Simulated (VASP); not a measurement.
# MgTe (Imm2) in VASP: a series of runs

One crystal, MgTe, is run at these levels: PBEsol; tasks: single point.

Program: VASP 6.6.1. These are calculated values, not measurements. Logs are shortened: lines on timing, memory, paths and dates and some standing lists are left out, and cuts for length are marked.

### 1 The cell of the first run

Symmetry: Imm2, No. 44, orthorhombic system. Conventional cell: a = 4.204 Å, b = 5.945 Å, c = 4.204 Å, α = 90.00°, β = 90.00°, γ = 90.00°. Mg (site symmetry mm2) is surrounded by 6 Te at 2.94 to 3.01 Å. Around Te (site symmetry mm2) lie 6 Mg at 2.94 to 3.01 Å.

The cell comes from a database or a generator and needn't be the stable form of this composition.

### 2 Single point, PBEsol (all Mg atoms moved +0.050 Å, as atom 1 along Cartesian [1 -1 0])

The input, INCAR:

```
PREC = Accurate
ENCUT = 520
EDIFF = 1E-6
ISMEAR = 0
SIGMA = 0.05
LREAL = F
LASPH = T
NELM = 100
ALGO = Fast
ISIF = 2
LWAVE = F
LCHARG = F
GGA = PS
NBANDS = 11
```

The input, KPOINTS:

```
Automatic mesh
0
Gamma
  10 10 10
```

The input, POSCAR:

```
MgTe
1.0
    0.0000000000      2.9723952200      2.9723952200
    2.9723952200      0.0000000000      2.9723952200
    2.9723952200      2.9723952200      0.0000000000
Mg Te
1 1
Direct
   -0.0118945619      0.0118945619      0.0000000000
    0.5000000000      0.5000000000      0.5000000000
```

Potentials or basis: VASP PAW PBE potentials, release 64 (Mg, Te).

The run is started by

```bash
cat potpaw_PBE.64/Mg/POTCAR potpaw_PBE.64/Te/POTCAR > POTCAR
mpirun -np 1 vasp_std > vasp.out
```

OUTCAR:

```text
PREC = Accurate
   ENCUT = 520
   EDIFF = 1E-6
   ISMEAR = 0
   LREAL = F
   LASPH = T
   NELM = 100
   ISIF = 2
   GGA = PS

 ion  position               nearest neighbor table
   1  0.988  0.012  0.000-   2 2.94   2 2.94   2 2.97   2 2.97   2 3.01   2 3.01
   2  0.500  0.500  0.500-   1 2.94   1 2.94   1 2.97   1 2.97   1 3.01   1 3.01

  LATTYP: Found a face centered cubic cell.
 ALAT       =     5.9447904400

  Lattice vectors:

 A1 = (   0.0000000000,   2.9723952200,   2.9723952200)
 A2 = (   2.9723952200,   0.0000000000,   2.9723952200)
 A3 = (   2.9723952200,   2.9723952200,   0.0000000000)

Analysis of symmetry for initial positions (statically):
=====================================================================
 Subroutine PRICEL returns:
 Original cell was already a primitive cell.

 Routine SETGRP: Setting up the symmetry group for a
 face centered cubic supercell.

 Subroutine GETGRP returns: Found  4 space group operations
 (whereof  4 operations were pure point group operations)
 out of a pool of 48 trial point group operations.

The static configuration has the point symmetry C_2v.

Analysis of symmetry for dynamics (positions and initial velocities):
=====================================================================
 Subroutine PRICEL returns:
 Original cell was already a primitive cell.

 Routine SETGRP: Setting up the symmetry group for a
 face centered cubic supercell.

 Subroutine GETGRP returns: Found  4 space group operations
 (whereof  4 operations were pure point group operations)
 out of a pool of 48 trial point group operations.

The dynamic configuration has the point symmetry C_2v.

 Subroutine INISYM returns: Found  4 space group operations
 (whereof  4 operations are pure point group operations),
 and found     1 'primitive' translations

----------------------------------------------------------------------------------------

                                     Primitive cell

  volume of cell :      52.5230

  direct lattice vectors                    reciprocal lattice vectors
     0.000000000  2.972395220  2.972395220    -0.168214508  0.168214508  0.168214508
     2.972395220  0.000000000  2.972395220     0.168214508 -0.168214508  0.168214508
     2.972395220  2.972395220  0.000000000     0.168214508  0.168214508 -0.168214508

  length of vectors
     4.203601633  4.203601633  4.203601633     0.291356075  0.291356075  0.291356075

  position of ions in fractional coordinates (direct lattice)
     0.988105438  0.011894562  0.000000000
     0.500000000  0.500000000  0.500000000

  ion indices of the primitive-cell ions
   primitive index   ion index
                 1           1
                 2           2

----------------------------------------------------------------------------------------

 KPOINTS: Automatic mesh

Automatic generation of k-mesh.
 Grid dimensions read from file:
 generate k-points for:   10   10   10

 Generating k-lattice:

  Cartesian coordinates                     Fractional coordinates (reciprocal lattice)
    -0.016821451  0.016821451  0.016821451     0.100000000  0.000000000  0.000000000
     0.016821451 -0.016821451  0.016821451     0.000000000  0.100000000  0.000000000
     0.016821451  0.016821451 -0.016821451     0.000000000  0.000000000  0.100000000

  Length of vectors
     0.029135607  0.029135607  0.029135607

  Shift w.r.t. Gamma in fractional coordinates (k-lattice)
     0.000000000  0.000000000  0.000000000

 Subroutine IBZKPT returns following result:
 ===========================================

 Found    171 irreducible k-points:

 Following reciprocal coordinates:
            Coordinates               Weight
  0.000000  0.000000  0.000000      1.000000
  0.100000  0.000000  0.000000      4.000000
  0.000000  0.000000  0.100000      4.000000
  0.200000  0.000000  0.000000      4.000000
  0.000000  0.000000  0.200000      4.000000
  0.300000  0.000000  0.000000      4.000000
[... 16 lines left out ...]
  0.000000  0.400000  0.100000      8.000000
  0.100000  0.000000  0.400000      8.000000
 [... further k-points ...]
   k-points           NKPTS =    171   k-points in BZ     NKDIM =    171   number of bands    NBANDS=     11
   number of dos      NEDOS =    301   number of ions     NIONS =      2
   total plane-waves  NPLWV =  32768
   dimension x,y,z NGX =    32 NGY =   32 NGZ =   32
   dimension x,y,z NGXF=    64 NGYF=   64 NGZF=   64
   ions per type =               1   1
   NGX,Y,Z   is equivalent  to a cutoff of  12.66, 12.66, 12.66 a.u.
   NGXF,Y,Z  is equivalent  to a cutoff of  25.31, 25.31, 25.31 a.u.
 SYSTEM =  unknown system
   PREC   = accura    normal or accurate (medium, high low for compatibility)
   ISTART =      0    job   : 0-new  1-cont  2-samecut
   ICHARG =      2    charge: 1-file 2-atom 10-const
   ISPIN  =      1    spin polarized calculation?
   LNONCOLLINEAR =      F non collinear calculations
   LSORBIT =      F    spin-orbit coupling
   LASPH  =      T    aspherical Exc in radial PAW
   ENCUT  =  520.0 eV  38.22 Ry    6.18 a.u.   7.82  7.82  7.82*2*pi/ulx,y,z
   NELM   =    100;   NELMIN=  2; NELMDL= -5     # of ELM steps
   EDIFF  = 0.1E-05   stopping-criterion for ELM
[... 8 lines left out ...]
   TEBEG  =    0.0;   TEEND  =   0.0 temperature during run
   PSTRESS=    0.0 pullay stress
   NELECT =       8.0000    total number of electrons
   NUPDOWN=      -1.0000    fix difference up-down
   EMIN   =  10.00;   EMAX   =-10.00  energy-range for DOS
   EFERMI =   0.00;   METHOD = LEGACY
   ISMEAR =     0;   SIGMA  =   0.05  broadening in eV -4-tet -1-fermi 0-gaus
   EFERMI_NEDOS =   21; number of points for ismear=-14 and -15
   IALGO  =     68    algorithm
   IMIX   =      4    mixing-type and parameters
     AMIX     =   0.40;   BMIX     =  1.00
     AMIX_MAG =   1.60;   BMIX_MAG =  1.00
  volume/ion in A,a.u.               =      26.26       177.22
  Fermi-wavevector in a.u.,A,eV,Ry     =   0.874289  1.652166 10.400035  0.764381
  Thomas-Fermi vector in A             =   1.993799
   LORBIT       =      0    0 simple, 1 ext, 2 COOP (PROOUT), +10 PAW based schemes
   GGA     = PS    functional components
   LHFCALC =     F    Hartree Fock is set to
   AEXX    =    0.0000 exact exchange contribution
   IVDW    =     0    specifies the selected vdW correction
   LEPSILON=     F    determine dielectric tensor
   LRPA    =     F    only Hartree local field effects (RPA)
 non-spin polarized calculation
 RMM-DIIS sequential band-by-band and
 Gauss-broadening in eV      SIGMA  =   0.05
  energy-cutoff  :      520.00
  volume of cell :       52.52
 maximum number of plane-waves:      1428
   NGX = 15   NGY = 15   NGZ = 15

 number of electron       7.9999999 magnetization

 Free energy of the ion-electron system (eV)
  ---------------------------------------------------
  ext. energy  EPLUGINS =         0.00000000
  ---------------------------------------------------
  free energy    TOTEN  =        -6.89682062 eV

  energy without entropy =       -6.89682062  energy(sigma->0) =       -6.89682062

 E-fermi :   4.6861     XC(G=0):  -9.2003

 val. band max:        4.4742708135   @ k =   0.0000   0.0000   0.0000
 cond. band min:       4.9010412917   @ k =   0.5000   0.5000   0.0000
 fundamental gap:      0.4267704782
 Fermi energy:         4.6861472105

 k-point     1 :       0.0000    0.0000    0.0000
  band No.  band energies     occupation
      1      -6.9837      2.00000
      2       4.4705      2.00000
      3       4.4740      2.00000
      4       4.4743      2.00000
      5       6.5963      0.00000
      6      10.4207      0.00000
      7      10.4227      0.00000
      8      10.4239      0.00000
      9      12.6932      0.00000
     10      12.6942      0.00000
     11      12.9719      0.00000

 k-point     2 :       0.1000    0.0000    0.0000
  band No.  band energies     occupation
      1      -6.9003      2.00000
      2       3.5904      2.00000
      3       4.4097      2.00000
      4       4.4134      2.00000
      5       7.2815      0.00000
      6      10.2440      0.00000
      7      10.5716      0.00000
      8      10.5745      0.00000
      9      11.5652      0.00000
     10      11.5678      0.00000
     11      12.5142      0.00000

 k-point     3 :       0.0000    0.0000    0.1000
  band No.  band energies     occupation
      1      -6.9002      2.00000
      2       3.5886      2.00000
      3       4.4121      2.00000
      4       4.4132      2.00000
      5       7.2807      0.00000
      6      10.2433      0.00000
      7      10.5730      0.00000
      8      10.5767      0.00000
      9      11.5642      0.00000
     10      11.5683      0.00000
     11      12.5106      0.00000

 k-point     4 :       0.2000    0.0000    0.0000
  band No.  band energies     occupation
      1      -6.6638      2.00000
      2       2.1734      2.00000
      3       4.2644      2.00000
      4       4.2680      2.00000
      5       7.8325      0.00000
      6      10.1833      0.00000
      7      10.1862      0.00000
      8      10.5748      0.00000
      9      11.6587      0.00000
     10      11.6609      0.00000
     11      11.9720      0.00000
[... 239 lines left out ...]
 k-point    22 :       0.4000    0.1000    0.0000
  band No.  band energies     occupation
      1      -6.0391      2.00000
      2       0.2803      2.00000
      3       3.6620      2.00000
      4       3.7275      2.00000
      5       7.9161      0.00000
      6       8.6837      0.00000
      7       9.7026      0.00000
      8      11.4992      0.00000
      9      11.9156      0.00000
     10      14.3464      0.00000
     11      14.6448      0.00000

 k-point    23 :       0.0000    0.4000    0.1000
  band No.  band energies     occupation
      1      -6.0391      2.00000
      2       0.2804      2.00000
      3       3.6590      2.00000
      4       3.7303      2.00000
      5       7.9161      0.00000
      6       8.6844      0.00000
      7       9.7019      0.00000
      8      11.5111      0.00000
      9      11.9016      0.00000
     10      14.3469      0.00000
     11      14.6465      0.00000

 k-point    24 :       0.1000    0.0000    0.4000
  band No.  band energies     occupation
      1      -6.0389      2.00000
      2       0.2787      2.00000
      3       3.6611      2.00000
      4       3.7299      2.00000
      5       7.9151      0.00000
      6       8.6856      0.00000
      7       9.7040      0.00000
      8      11.5049      0.00000
      9      11.9085      0.00000
     10      14.3468      0.00000
     11      14.6441      0.00000

 [... further k-points ...]

------------------------ aborting loop because EDIFF is reached ----------------------------------------

  FORCE on cell =-STRESS in cart. coord.  units (eV):
  Direction    XX          YY          ZZ          XY          YZ          ZX
  --------------------------------------------------------------------------------------
  -------------------------------------------------------------------------------------
  Total       -0.2891006     -0.2891006     -0.3145791      0.0023362      0.0000000      0.0000000
  in kB       -8.8188097     -8.8188097     -9.5960126      0.0712647      0.0000000      0.0000000
  external PRESSURE =      -9.0778773 kB  Pullay stress =       0.0000000 kB

 VOLUME and BASIS-vectors are now :
 -----------------------------------------------------------------------------
  energy-cutoff  :      520.00
  volume of cell :       52.52
      direct lattice vectors                 reciprocal lattice vectors
     0.000000000  2.972395220  2.972395220    -0.168214508  0.168214508  0.168214508
     2.972395220  0.000000000  2.972395220     0.168214508 -0.168214508  0.168214508
     2.972395220  2.972395220  0.000000000     0.168214508  0.168214508 -0.168214508

 POSITION                                       TOTAL-FORCE (eV/Angst)
 -----------------------------------------------------------------------------------
      0.03536      2.93704      2.97240        -0.057610      0.057610      0.000000
      2.97240      2.97240      2.97240         0.057610     -0.057610      0.000000
 -----------------------------------------------------------------------------------
    total drift:                                0.000012     -0.000012      0.000000

  FREE ENERGIE OF THE ION-ELECTRON SYSTEM (eV)
  ---------------------------------------------------
  free  energy   TOTEN  =        -6.8968206154 eV

  energy  without entropy=       -6.8968206154  energy(sigma->0) =       -6.89682062
```

Run time: 29 s. Hardware: 1 thread of Intel Xeon 6975P-C (Granite Rapids), shared host; peak memory 0.25 GiB.

What came out:

- Free energy: -6.8968 eV
- Pressure: -0.9 GPa
- Largest force: 0.081 eV/Å
- Band gap on the k mesh: 0.43 eV, indirect (least direct gap 2.12 eV)

Forces on the atoms (eV/Å):
```
Mg  -0.058  0.058  0.000
Te   0.058 -0.058  0.000
```

Caveat: the PAW data sets were made with another functional, which shifts forces and pressure a little; spin-orbit coupling is left out, which moves the levels of the heavy elements. A k mesh can miss the band edges.

### 3 Single point, PBEsol (all Mg atoms moved +0.075 Å, as atom 1 along Cartesian [1 -1 0])

The input, INCAR:

```
SYSTEM = MgTe
PREC = Accurate ; ENCUT = 520
EDIFF = 1E-6 ; ISMEAR = 0
SIGMA = 0.05 ; LREAL = .False.
LASPH = .True. ; NELM = 100
ALGO = Fast ; ISIF = 2
LWAVE = .False. ; LCHARG = .False.
GGA = PS ; NBANDS = 11
```

The input, KPOINTS:

```
regular mesh
0
Gamma
  10 10 10
  0 0 0
```

POSCAR: that of step 2 with these lines changed.

```diff
@@ -8,3 +8,3 @@
 Direct
-   -0.0118945619      0.0118945619      0.0000000000
+   -0.0178418429      0.0178418429      0.0000000000
     0.5000000000      0.5000000000      0.5000000000
```

Potentials or basis: VASP PAW PBE potentials, release 64 (Mg, Te).

The run is started by

```bash
cat potpaw_PBE.64/Mg/POTCAR potpaw_PBE.64/Te/POTCAR > POTCAR
mpirun -np 1 vasp_std > vasp.out
```

Wall time 30 s (1 thread of Intel Xeon 6975P-C (Granite Rapids), shared host); peak memory 0.26 GiB.

It converged, with:

- Free energy: -6.8943 eV
- Pressure: -0.9 GPa
- Largest force: 0.123 eV/Å
- Band gap on the k mesh: 0.43 eV, indirect (least direct gap 2.12 eV)

Forces on the atoms (eV/Å):
```
Mg  -0.087  0.087  0.000
Te   0.087 -0.087  0.000
```

Stress tensor (GPa, compression positive):
```
-0.80  0.02  0.00
 0.02 -0.80  0.00
 0.00  0.00 -0.97
```

Levels at points of the mesh, in eV from the valence-band top:
```csv
k point,band 2,band 3,band 4,band 5,band 6,band 7
"(0.00, 0.00, 0.00)",-0.01,0.00,0.00,2.12,5.94,5.95
"(0.50, 0.00, 0.00)",-4.88,-0.53,-0.52,3.09,4.41,4.42
"(0.00, 0.00, 0.50)",-4.88,-0.52,-0.52,3.09,4.42,4.42
"(0.50, 0.50, 0.00)",-4.13,-1.84,-1.83,0.43,3.00,10.00
"(0.00, 0.50, 0.50)",-4.13,-1.84,-1.83,0.43,3.00,10.02
```

Caveat: the PAW data sets were made with another functional, which shifts forces and pressure a little; spin-orbit coupling is left out, which moves the levels of the heavy elements. A k mesh can miss the band edges.

(Continued in part 2 of 2.)
